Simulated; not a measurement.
# One structure, 3 elements: NiSb, SbPd, SbPt

Plane-wave DFT with scalar-relativistic PAW potentials, cutoff 420 eV, Γ-centred meshes chosen by cell and gap, Gaussian smearing with energies taken to zero width. Every cell was relaxed (cell and atoms) in a run of its own, within the symmetry of its start. Functional: PBE.

All members share space group P6_3/mmc and the same sites; only the element on one set of sites changes (Ni, Pd, Pt). Members needn't be the stable form of their composition. Energies over the elements, where given, are against the elements' standard states in the same functional (H₂, N₂, O₂ and halogens uncorrected, Hg as a solid). The first member:

Space group P6_3/mmc (No. 194). a = 3.976 Å, b = 3.976 Å, c = 5.157 Å, α = 90.00°, β = 90.00°, γ = 120.00°
```csv
atom,site,symmetry,x,y,z
Ni,2a,-3m.,0.0000,0.0000,0.0000
Sb,2c,-6m2,0.3333,0.6667,0.2500
```

```tsv
compound	V (Å³/atom)	a (Å)	c (Å)	energy over elements (eV/atom)
NiSb	17.65	3.976	5.157	-0.259
SbPt	21.46	4.228	5.547	-0.401
```

Task: Predict the member with Pd.

Result: V (Å³/atom) 21.13, a (Å) 4.144, c (Å) 5.683, energy over elements (eV/atom) -0.425. Interpolating linearly in period between Ni and Pt would give 19.56 Å³/atom (7.5 % too small), with -0.330 eV/atom over the elements. Over the whole series the volume grows at each step down the group; all are metallic on the mesh; binding against the elements is strongest for Pd. Pt is hardly larger than Pd here (21.46 against 21.13 Å³/atom), as one expects from the lanthanide contraction and relativistic shrinking of 6s.

Spin-orbit coupling is left out, which matters for the bands of heavy elements. Spin polarisation was left out, and a magnetic state may lie lower.

Run times: 7 timed runs behind this took 4.2 to 63 s of wall time each (median 18 s), on one thread of Arm Neoverse V1 or Intel Xeon Platinum 8375C (Ice Lake), where recorded. Launch command of the longest: `dft run input.yaml --threads 1 --pin off --max-ram 2560MiB --backend cpu --events-out ev --progress --plain --runs-dir out`. Some hosts were shared with other jobs. The program was a development build.
